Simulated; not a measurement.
A run of the program:

input.yaml

```yaml
crystal:
  lattice:
    - [3.80620475, 0.0, 0.0]
    - [0.0, 3.80620475, 0.0]
    - [0.0, 0.0, 3.80620475]
  atoms:
    - { symbol: W, position: [0.0, 0.0, 0.0] }
    - { symbol: O, position: [0.5, 0.0, 0.0] }
    - { symbol: O, position: [0.0, 0.5, 0.0] }
    - { symbol: O, position: [0.0, 0.0, 0.5] }
hamiltonian:
  xc: pbesol
  pseudopotentials: { kind: paw }
kpoints:
  mp_grid: { grid: [5, 5, 5] }
scf:
  occupations: { method: fixed }
phonons:
  method: dfpt
  dielectric: true
  rigid_motions: translations
```

Potentials or basis: built-in PAW.

Run with:

```bash
$ dft run input.yaml --threads 2 --pin off --max-ram 5632MiB --backend cpu --events-out ev --progress --plain --runs-dir out
```

Hardware: 2 threads of Arm Neoverse V1, with other jobs on the host.

Task: How long does it take, and how much memory?

Result: It took 25 s on 2 threads of Arm Neoverse V1, on a shared host, peak memory 0.48 GiB. Counts: scf iterations 14, plane waves 1045, k points 39, bands 20.
